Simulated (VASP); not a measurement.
Runs of VASP 6.6.1 on TaS2. It takes space group R3m (No. 160, trigonal). Conventional cell: a = 3.338 Å, b = 3.338 Å, c = 18.985 Å, α = 90.00°, β = 90.00°, γ = 120.00°. Around Ta (site symmetry 3m) lie 6 S at 2.47 Å. S (site symmetry 3m) is surrounded by 3 Ta at 2.47 Å. Around S (site symmetry 3m) lie 3 Ta at 2.47 Å. Measurements of this composition are mostly on another form, of space group No. 194.

| task | level | cell | k mesh | cutoff (eV) | smearing | k mesh for the DOS | occupations for the DOS | gap on the mesh (eV) | pressure (GPa) | largest force (eV/Å) |
| --- | --- | --- | --- | --- | --- | --- | --- | --- | --- | --- |
| optical spectrum | PBE | as given | 9 × 9 × 9 | 520 | gaussian 0.02 eV | - | - | none | 1.3 | 0.20 |
| electron localisation function | PBE | as given | 9 × 9 × 9 | 520 | gaussian 0.02 eV | - | - | none | 1.3 | 0.20 |
| electric field gradients | PBEsol | as given | 9 × 9 × 9 | 520 | gaussian 0.02 eV | - | - | none | -2.7 | 0.06 |
| single point | PBE | atoms moved at random, drawn with an rms of 0.05 Å | 9 × 9 × 9 | 520 | fermi-dirac 0.05 eV | - | - | none | 2.1 | 0.52 |
| atomic charges | PBEsol | as given | 9 × 9 × 9 | 520 | gaussian 0.02 eV | - | - | none | -2.7 | 0.06 |
| electron localisation function | PBEsol | as given | 9 × 9 × 9 | 520 | gaussian 0.02 eV | - | - | none | -2.7 | 0.06 |
| atomic charges | PBE | as given | 9 × 9 × 9 | 520 | gaussian 0.02 eV | - | - | none | 1.3 | 0.20 |
| electric field gradients | PBE | as given | 9 × 9 × 9 | 520 | gaussian 0.02 eV | - | - | none | 1.3 | 0.20 |
| single point | PBE | as given | 9 × 9 × 9 | 520 | fermi-dirac 0.05 eV | - | - | none | (a) | 0.19 |

Alike in all rows: potentials or basis VASP PAW PBE potentials, release 64 (Ta_pv, S); no spin polarisation.

Question: Fill in the values left out.

Answer: (a) 1.4.

Caveats: the PAW data sets were made with another functional, which shifts forces and pressure a little (some runs); spectra need much finer meshes, so this one isn't converged (some runs); independent-particle spectra lack excitons (some runs); the intraband (Drude) part of a metal's response may be missing (some runs).

A k mesh can miss the band edges, and the runs leave out spin-orbit coupling on Ta.

A gap of «none» marks a metal or a gap under the smearing width.

Run times: 9 timed runs behind this (inputs of 3 atoms) needed 2.1 to 14 min of wall time each (median 3.3 min), on one MPI rank of various AMD EPYC and Intel Xeon processors. Launch command: `mpirun -np 1 vasp_std > vasp.out`. The hosts were shared with other jobs.
